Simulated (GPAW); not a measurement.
## CaSi2 in GPAW: convergence with k mesh

Crystal: CaSi2.

```
Ca Si
1.0
     1.91913    1.10801    5.27851
    -1.91913    1.10801    5.27851
     0.00000   -2.21602    5.27851
Ca Si
1 2
Direct
  0.00000 0.00000 0.00000
  0.19684 0.19684 0.19684
  0.80316 0.80316 0.80316
```

The cell is a database's computed one.

| Property | Result |
| --- | --- |
| Program | GPAW 26.7.0 |
| Task | convergence study |
| Functional | PBE |
| Potentials or basis | JTH PAW 2.0, PBE |
| Cutoff | 600 eV |
| Basis | pw |
| k mesh | 2 × 2 × 2 |
| Occupations | fermi-dirac, width 0.05 eV |
| Spin | no spin polarisation |

These are the settings of the first run; the series varies k mesh, with any setting tied to it.

Hardware: 1 thread of Arm Neoverse V1, on a shared host.

```csv
k mesh,"energy less the tightest run, at zero smearing (meV/atom)",pressure (GPa),largest force (eV/Å),gap on the mesh (eV),SCF cycles,CPU time (s),peak memory (GiB)
2 × 2 × 2,397.26,2.33,0.338,0.000,23,22,0.2
3 × 3 × 3,143.88,1.35,0.025,0.411,20,27,0.2
4 × 4 × 4,42.43,0.84,0.109,0.000,18,47,0.2
5 × 5 × 5,18.85,0.64,0.051,0.000,18,67,0.21
6 × 6 × 6,8.19,0.53,0.056,0.000,19,110,0.22
7 × 7 × 7,2.04,0.54,0.100,0.000,18,140,0.23
9 × 9 × 9,0.77,0.51,0.105,0.000,19,280,0.28
11 × 11 × 11,0.00,0.52,0.117,0.000,18,460,0.35
```

Against the tightest run, the energy stays within 1 meV/atom from 9 × 9 × 9 on; the pressure stays within 0.1 GPa from 6 × 6 × 6 on; the gap on the mesh stays within 0.01 eV from 4 × 4 × 4 on. Not settled before the last step: the largest force (to 0.005 eV/Å). Meshes of other sizes hit other points, so gaps and Fermi surfaces needn't settle smoothly. The tightest run that finished is the yardstick and may itself not be fully converged.

Caveat, for the tightest run too: the program truncates these outside data sets; the program warned that so skewed a cell can give wrong results.
